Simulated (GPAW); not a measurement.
# AsP (R3m) in GPAW: convergence with k mesh

Aim: find how far k mesh must go before the results for AsP settle, at PBE. This setting moves, with any that are tied to it; all else stays.

All numbers are computed with GPAW 26.7.0; they aren't measurements. Logs are shortened: lines on timing, memory, paths and dates and some standing lists are left out, and cuts for length are marked. The log counts tension as positive stress, the text compression.

### 1 The crystal as given

The structure is trigonal, space group R3m (No. 160). The conventional cell has a = 3.685 Å, b = 3.685 Å, c = 9.979 Å, α = 90.00°, β = 90.00°, γ = 120.00°. As (site symmetry 3m) is surrounded by 3 P at 2.45 Å. P (site symmetry 3m) has 3 As at 2.45 Å as nearest neighbours.

The cell comes from a database or a generator and needn't be the stable form of this composition.

### 2 With k mesh 2 × 2 × 2

run.py reads:

```python
from ase.dft.bandgap import bandgap
from ase.io import read, write
from ase.units import GPa
from gpaw import GPAW, PW

atoms = read('POSCAR')

calc = GPAW(mode=PW(600),
            xc='PBE',
            kpts={'size': (2, 2, 2), 'gamma': True},
            occupations={'name': 'fermi-dirac', 'width': 0.05},
            nbands=13,
            convergence={'density': 1e-05, 'energy': 1e-05},
            maxiter=100,
            txt='gpaw.txt')
atoms.calc = calc
energy = atoms.get_potential_energy()
forces = atoms.get_forces()
stress = atoms.get_stress()
calc.write('gs.gpw')
write('result.traj', atoms)
print(f'Energy: {energy:.6f} eV')
print('Forces (eV/A):')
print(forces.round(4))
print('Stress (GPa):', (stress / GPa).round(3))
print('Fermi level:', round(calc.get_fermi_level(), 4), 'eV')
print(f'Gap: {bandgap(calc)[0]:.4f} eV, direct: {bandgap(calc, direct=True)[0]:.4f} eV')
```

POSCAR reads:

```
AsP
1.0
    1.8426322155      1.0638442056      3.3262746275
   -1.8426322155      1.0638442056      3.3262746275
    0.0000000000     -2.1276884113      3.3262746275
As P
1 1
Direct
    0.7725230000      0.7725230000      0.7725230000
    0.2274770000      0.2274770000      0.2274770000
```

Potentials or basis: GPAW PAW data sets (gpaw-data 1.2.1), pw.

Launch:

```
> OMP_NUM_THREADS=1 python run.py
```

gpaw.txt:

```text
__  _  _
 | _ |_)|_||  |
 |__||  | ||/\| - 26.7.0

Input parameters:
  mode=PW(ecut=600.0),
  convergence={'density': 1e-05, 'energy': 1e-05},
  kpts=MonkhorstPack(size=(2, 2, 2), gamma=True),
  maxiter=100,
  nbands=13,
  occupations=Occupations(name='fermi-dirac', width=0.05),
  xc=XC(name='PBE')

Diagonalizing LCAO Hamiltonian
Converting LCAO to pw mode

       As

       P

Atoms  # Å, Bohr magnetons
|   | symbol |         x |         y |        z |    initial magnetic moments |
|---|--------|-----------|-----------|----------|-----------------------------|
| 0 |     As | -0.000000 | -0.000000 | 7.708871 | ( 0.0000,  0.0000,  0.0000) |
| 1 |      P | -0.000000 | -0.000000 | 2.269953 | ( 0.0000,  0.0000,  0.0000) |

Unit cell  # Å
| periodic |         x |         y |        z |  lengths |    angles |
|----------|-----------|-----------|----------|----------|-----------|
|      yes |  1.842632 |  1.063844 | 3.326275 | 3.948564 | 55.635256 |
|      yes | -1.842632 |  1.063844 | 3.326275 | 3.948564 | 55.635256 |
|      yes |  0.000000 | -2.127688 | 3.326275 | 3.948564 | 55.635256 |

Number of symmetries: 6
Symmetry operations  # r_c * U_cc + t_c -> r_c
|   | kind |            matrix            |
|---|------|------------------------------|
| 0 |  E   |  1, 0, 0,  0, 1, 0,  0, 0, 1 |
| 1 |  σ   |  1, 0, 0,  0, 0, 1,  0, 1, 0 |
| 2 |  σ   |  0, 1, 0,  1, 0, 0,  0, 0, 1 |
| 3 |  C3  |  0, 1, 0,  0, 0, 1,  1, 0, 0 |
| 4 |  C3  |  0, 0, 1,  1, 0, 0,  0, 1, 0 |
| 5 |  σ   |  0, 0, 1,  0, 1, 0,  1, 0, 0 |

BZ-sampling:
  Number of BZ points: 8
  Number of IBZ points: 4

  Monkhorst-Pack size: [2, 2, 2]
  Monkhorst-Pack shift: [0.25, 0.25, 0.25]

K-points  # in reciprocal-cell coordinates
|   |                                coordinates |     weight |
|---|--------------------------------------------|------------|
| 0 | (  0.00000000,   0.00000000,   0.00000000) | 0.12500000 |
| 1 | (  0.50000000,   0.00000000,   0.00000000) | 0.37500000 |
| 2 | (  0.50000000,   0.50000000,   0.00000000) | 0.37500000 |
| 3 | (  0.50000000,   0.50000000,   0.50000000) | 0.12500000 |

Plane wave coefficients: 1328
Cutoff: 600.0 eV

Spin-components: 1 (collinear spins)
Bands:           13
Projectors:      10
Spin-degeneracy: 2
Datatype:        complex128

Parallelization:
  kpt:    1
  domain: 1
  band:   1

Density:
  Valence electrons: 10.0
  Components: 1
  Grid points: [24 24 24]
  Charge: 0.0  # |e|

Potential:
  Grid points: [24 24 24]

species:
  As:
    name:    Arsenic
    Z:       33.0
    valence: 5
    core:    28
    charge:  0.0  # [|e|]
    compensation charges:
      type: gauss
      rc: 0.33  # [Å]
      lmax: 2
    cutoffs:
      filter: 1.87  # [Å]
      core: 2.96  # [Å]
    projectors
    | kind |    occ | energy [eV] | rcut [Å] |
    |------|--------|-------------|----------|
    |   4s |  2.000 |     -14.487 |    1.058 |
    |   4p |  3.000 |      -5.196 |    1.058 |
    |    s |        |      12.725 |    1.058 |
    |    p |        |      22.016 |    1.058 |
    |    d |        |       0.000 |    1.058 |

    Using partial waves for As as LCAO basis

  P:
    name:    Phosphorus
    Z:       15.0
    valence: 5
    core:    10
    charge:  0.0  # [|e|]
    compensation charges:
      type: gauss
      rc: 0.30  # [Å]
      lmax: 2
    cutoffs:
      filter: 1.69  # [Å]
      core: 1.81  # [Å]
    projectors
    | kind |    occ | energy [eV] | rcut [Å] |
    |------|--------|-------------|----------|
    |   3s |  2.000 |     -13.968 |    0.953 |
    |   3p |  3.000 |      -5.506 |    0.953 |
    |    s |        |      13.244 |    0.953 |
    |    p |        |      21.705 |    0.953 |
    |    d |        |       0.000 |    0.953 |

    Using partial waves for P as LCAO basis

Reference energy: -70805.887259  # eV

eigensolver:
  PPCG
  Converge bands: occupied
  niter=2

density mixing:
  MSR1-Mixer
  Pratt-step length: 0.05
  Maximum mixing coefficient: 0.75
  Old densities: 10
  SVD Regularization: 0.005
  Good broyden scale: 1.0
  Trust region scale: 1.0
  Backstep threshold: 4.0
  History deletion threshold: 6.0
  Fourier metric: weight=20.0, sigma=0.015

occupation numbers:
  Fermi-Dirac:
    width: 0.0500  # eV

poisson solver:
  ecut: 4800.0  # eV

xc functional:
  name: PBE with 2 nearest neighbor stencil

convergence criteria:
- Maximum integral of absolute [dens]ity change: 1e-05 electrons / valence electron
- Maximum [total energy] change in last 3 cyles: 1e-05 eV / valence electron
- Maximum integral of absolute [eigenst]ate change: 4e-08 eV^2 / valence electron
maximum number of iterations: 100

SCF iterations
|iter     | |      energy | eigst |  dens |
|---------|-|-------------|-------|-------|
|iter:   1| |   -7.923651 | -0.25 |       |
|iter:   2| |   -7.890777 | -2.70 | -0.97 |
|iter:   3| |   -7.785494 | -2.43 | -1.00 |
|iter:   4| |   -7.784817 | -3.39 | -1.48 |
|iter:   5| |   -7.782723 | -3.99 | -1.86 |
|iter:   6| |   -7.782515 | -5.06 | -2.27 |
|iter:   7| |   -7.782601 | -6.49 | -3.02 |
|iter:   8| |   -7.782601c| -7.08 | -3.39 |
|iter:   9| |   -7.782600c| -8.05c| -3.86 |
|iter:  10| |   -7.782598c| -7.82c| -4.71 |
|iter:  11| |   -7.782599c| -9.11c| -5.39c|

Converged in 11 steps
Energy contributions relative to reference atoms: (reference = -70805.887259)

Energy contributions:
  Kinetic:          22.549039
  Coulomb:         -19.188794
  Zero:             -0.030021
  External:          0.000000
  Xc:              -11.093574
  Entropy:          -0.038499
  Spinorbit:         0.000000
  ----------------------------
  Free energy:      -7.801848
  Extrapolated:     -7.782599

dipole moment: (0.000000, -0.000000, 1.367297)  # |e|*Ang

Fermi level: 7.205
Eigenvalues  # (at kpt = [0.000, 0.000, 0.000])
| band index |      eig [eV] | occ [0-2] |
|------------|---------------|-----------|
|          0 |        -7.696 |     2.000 |
|          1 |         2.589 |     2.000 |
|          2 |         4.945 |     2.000 |
|          3 |         5.214 |     2.000 |
|          4 |         5.214 |     2.000 |
|          5 |         9.273 |     0.000 |
|          6 |        10.368 |     0.000 |
|          7 |        10.368 |     0.000 |
|          8 |        13.718 |     0.000 |
|          9 |        13.718 |     0.000 |
|         10 |        14.468 |     0.000 |
|         11 |        15.443 |     0.000 |
|         12 |        15.443 |     0.000 |

Gap: 0.078 eV
Transition (v -> c):
  (s=0, k=3, n=4, [0.50, 0.50, 0.50]) -> (s=0, k=1, n=5, [0.50, 0.00, 0.00])
Direct/indirect transitions are different
Direct gap: 0.187 eV
Transition at: (s=0, k=1, n=4, [0.50, 0.00, 0.00])

Forces  # eV/Ang
|        x |        y |        z |
|----------|----------|----------|
| -0.00000 | -0.00000 |  2.14688 |  # As   0
|  0.00000 |  0.00000 | -2.14680 |  # P    1

Stress tensor  # eV/Ang^3
|         x |         y |         z |
|-----------|-----------|-----------|
| -0.078697 |  0.000000 |  0.000000 |
|  0.000000 | -0.078697 | -0.000000 |
|  0.000000 | -0.000000 | -0.079959 |

# Writing to gs.gpw (mode='')
```

It took 2.8 s on 1 thread of Arm Neoverse V2, shared host; peak memory 0.13 GiB.

What came out:

```
Free energy            : -7.8018 eV
Pressure               : 12.7 GPa
Largest force          : 2.147 eV/Å
Band gap on the k mesh : 0.08 eV, indirect (least direct gap 0.19 eV)
```

### 3 With k mesh 3 × 3 × 3

Changes to run.py since step 2:

```diff
@@ -9,3 +9,3 @@
             xc='PBE',
-            kpts={'size': (2, 2, 2), 'gamma': True},
+            kpts={'size': (3, 3, 3), 'gamma': True},
             occupations={'name': 'fermi-dirac', 'width': 0.05},
```

POSCAR is that of step 2.

Potentials or basis: GPAW PAW data sets (gpaw-data 1.2.1), pw.

Launch:

```
> OMP_NUM_THREADS=1 python run.py
```

It took 3.1 s on 1 thread of Arm Neoverse V2, shared host; peak memory 0.14 GiB.

Results:

| Item | Value |
| --- | --- |
| Free energy | -9.9871 eV |
| Pressure | 1.5 GPa |
| Largest force | 0.481 eV/Å |
| Band gap on the k mesh | 1.26 eV, indirect (least direct gap 1.43 eV) |

### 4 With k mesh 4 × 4 × 4

Changes to run.py since step 3:

```diff
@@ -9,3 +9,3 @@
             xc='PBE',
-            kpts={'size': (3, 3, 3), 'gamma': True},
+            kpts={'size': (4, 4, 4), 'gamma': True},
             occupations={'name': 'fermi-dirac', 'width': 0.05},
```

POSCAR is that of step 3.

Launch:

```
> OMP_NUM_THREADS=1 python run.py
```

Wall time 5.2 s (1 thread of Arm Neoverse V2, shared host); peak memory 0.14 GiB.

What came out:

```yaml
Free_energy: -9.9520 eV
Pressure: 0.1 GPa
Largest_force: 0.355 eV/Å
Band_gap_on_the_k_mesh: 0.17 eV, direct
```

### 5 With k mesh 5 × 5 × 5

Changes to run.py since step 4:

```diff
@@ -9,3 +9,3 @@
             xc='PBE',
-            kpts={'size': (4, 4, 4), 'gamma': True},
+            kpts={'size': (5, 5, 5), 'gamma': True},
             occupations={'name': 'fermi-dirac', 'width': 0.05},
```

POSCAR is that of step 4.

Launch:

```
> OMP_NUM_THREADS=1 python run.py
```

It took 6.5 s on 1 thread of Arm Neoverse V2, shared host; peak memory 0.14 GiB.

Results (log left out):

- Free energy: -9.9332 eV
- Pressure: -0.2 GPa
- Largest force: 0.198 eV/Å
- Band gap on the k mesh: 0.33 eV, indirect (least direct gap 0.85 eV)

### 6 With k mesh 6 × 6 × 6

Changes to run.py since step 5:

```diff
@@ -9,3 +9,3 @@
             xc='PBE',
-            kpts={'size': (5, 5, 5), 'gamma': True},
+            kpts={'size': (6, 6, 6), 'gamma': True},
             occupations={'name': 'fermi-dirac', 'width': 0.05},
```

POSCAR is that of step 5.

Potentials or basis: GPAW PAW data sets (gpaw-data 1.2.1), pw.

Launch:

```
> OMP_NUM_THREADS=1 python run.py
```

It took 9.9 s on 1 thread of Arm Neoverse V2, shared host; peak memory 0.15 GiB.

It converged, with:

```
Free energy            : -9.9149 eV
Pressure               : -0.1 GPa
Largest force          : 0.110 eV/Å
Band gap on the k mesh : none (metal or under the smearing width)
```

### 7 With k mesh 7 × 7 × 7

Changes to run.py since step 6:

```diff
@@ -9,3 +9,3 @@
             xc='PBE',
-            kpts={'size': (6, 6, 6), 'gamma': True},
+            kpts={'size': (7, 7, 7), 'gamma': True},
             occupations={'name': 'fermi-dirac', 'width': 0.05},
```

POSCAR is that of step 6.

Launch:

```
> OMP_NUM_THREADS=1 python run.py
```

It took 13 s on 1 thread of Arm Neoverse V2, shared host; peak memory 0.16 GiB.

The run converged. Its results:

| Property | Result |
| --- | --- |
| Free energy | -9.9024 eV |
| Pressure | -0.1 GPa |
| Largest force | 0.033 eV/Å |
| Band gap on the k mesh | 0.23 eV, indirect (least direct gap 0.76 eV) |

### 8 With k mesh 8 × 8 × 8

Changes to run.py since step 7:

```diff
@@ -9,3 +9,3 @@
             xc='PBE',
-            kpts={'size': (7, 7, 7), 'gamma': True},
+            kpts={'size': (8, 8, 8), 'gamma': True},
             occupations={'name': 'fermi-dirac', 'width': 0.05},
```

POSCAR is that of step 7.

Launch:

```
> OMP_NUM_THREADS=1 python run.py
```

Run time: 18 s. Hardware: 1 thread of Arm Neoverse V2, shared host; peak memory 0.17 GiB.

The run converged. Its results:

* Free energy: -9.8925 eV
* Pressure: -0.2 GPa
* Largest force: 0.012 eV/Å
* Band gap on the k mesh: none (metal or under the smearing width)

### 9 With k mesh 10 × 10 × 10

Changes to run.py since step 8:

```diff
@@ -9,3 +9,3 @@
             xc='PBE',
-            kpts={'size': (8, 8, 8), 'gamma': True},
+            kpts={'size': (10, 10, 10), 'gamma': True},
             occupations={'name': 'fermi-dirac', 'width': 0.05},
```

POSCAR is that of step 8.

Potentials or basis: GPAW PAW data sets (gpaw-data 1.2.1), pw.

Launch:

```
> OMP_NUM_THREADS=1 python run.py
```

Run time: 32 s. Hardware: 1 thread of Arm Neoverse V2, shared host; peak memory 0.2 GiB.

The run converged. Its results:

```
Free energy            : -9.8855 eV
Pressure               : -0.1 GPa
Largest force          : 0.019 eV/Å
Band gap on the k mesh : none (metal or under the smearing width)
```

### 10 With k mesh 12 × 12 × 12

Changes to run.py since step 9:

```diff
@@ -9,3 +9,3 @@
             xc='PBE',
-            kpts={'size': (10, 10, 10), 'gamma': True},
+            kpts={'size': (12, 12, 12), 'gamma': True},
             occupations={'name': 'fermi-dirac', 'width': 0.05},
```

POSCAR is that of step 9.

Launch:

```
> OMP_NUM_THREADS=1 python run.py
```

It took 51 s on 1 thread of Arm Neoverse V2, shared host; peak memory 0.24 GiB.

Results (log left out):

| Quantity | Value |
| --- | --- |
| Free energy | -9.8823 eV |
| Pressure | -0.1 GPa |
| Largest force | 0.023 eV/Å |
| Band gap on the k mesh | none (metal or under the smearing width) |

### 11 Result

```
      k mesh  energy less the tightest run, at zero smearing (meV/atom)  pressure (GPa)  largest force (eV/Å)  gap on the mesh (eV)  SCF cycles  CPU time (s)  peak memory (GiB)
   2 × 2 × 2                                                    1049.65           12.68                 2.147                 0.078          11           2.8               0.13
   3 × 3 × 3                                                     -52.57            1.51                 0.481                 1.264           9           3.1               0.14
   4 × 4 × 4                                                     -33.93            0.13                 0.355                 0.166          10           5.2               0.14
   5 × 5 × 5                                                     -25.28           -0.23                 0.198                 0.328           9           6.5               0.14
   6 × 6 × 6                                                     -15.99           -0.13                 0.110                 0.000           9           9.9               0.15
   7 × 7 × 7                                                      -9.98           -0.12                 0.033                 0.235           9            13               0.16
   8 × 8 × 8                                                      -4.93           -0.16                 0.012                 0.000           9            18               0.17
10 × 10 × 10                                                      -1.56           -0.14                 0.019                 0.000           9            32                0.2
12 × 12 × 12                                                       0.00           -0.15                 0.023                 0.000           9            51               0.24
```

Against the tightest run, the pressure stays within 0.1 GPa from 5 × 5 × 5 on; the largest force stays within 0.005 eV/Å from 10 × 10 × 10 on; the gap on the mesh stays within 0.01 eV from 8 × 8 × 8 on. Not settled before the last step: the energy (to 1 meV/atom). Meshes of other sizes hit other points, so gaps and Fermi surfaces needn't settle smoothly. The tightest run that finished is the yardstick and may itself not be fully converged.
